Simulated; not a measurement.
Runs of the program on ZnSe (Stilleite). It takes space group F-43m (No. 216, cubic). Conventional cell: a = 5.668 Å, b = 5.668 Å, c = 5.668 Å, α = 90.00°, β = 90.00°, γ = 90.00°. Se (site symmetry -43m) is surrounded by 4 Zn at 2.45 Å. Around Zn (site symmetry -43m) lie 4 Se at 2.45 Å.

```csv
task,level,cell,cutoff (eV),smearing,gap on the mesh (eV),pressure (GPa),relaxed volume (Å³/atom)
single point,PBE,as given,311,gaussian 0.025 eV,1.29,2.1,-
single point,PBE,as given,311,gaussian 0.03 eV,1.29,2.1,-
single point,PBE,as given,311,gaussian 0.017 eV,1.29,2.1,-
relaxation of cell and atoms,PBE+D4,relaxed,-,fermi-dirac 0.05 eV,(b),0.0,22.66
band structure,r2SCAN,as given,311,fermi-dirac 0.05 eV,(a),0.0,-
single point,PBE,as given,311,gaussian 0.016 eV,1.29,2.1,-
relaxation of cell and atoms,revPBE+D4,relaxed,-,fermi-dirac 0.05 eV,1.46,0.0,22.47
single point,PBE,as given,311,gaussian 0.024 eV,1.29,2.1,-
```

Alike in all rows: potentials or basis all-electron LAPW, scalar-relativistic; no spin polarisation; k mesh 8 × 8 × 8; basis error allowed 0.001 eV/atom.

Q: Estimate the missing entries.

A: (a) 1.87; (b) 1.31.

A k mesh can miss the band edges, and the runs leave out spin-orbit coupling on Se.

Wall-clock times with 2 atoms in the input: PBE single point (5 runs), 19 to 27 s each; r2SCAN band structure, 41 s; PBE+D4 cell relaxation, 45 s; revPBE+D4 cell relaxation, 61 s. They ran on one thread of Intel Xeon at 2.5 GHz (Skylake/Cascade Lake). The times give a sense of scale, and aren't a controlled comparison. The hosts were shared, and the program was a development build.
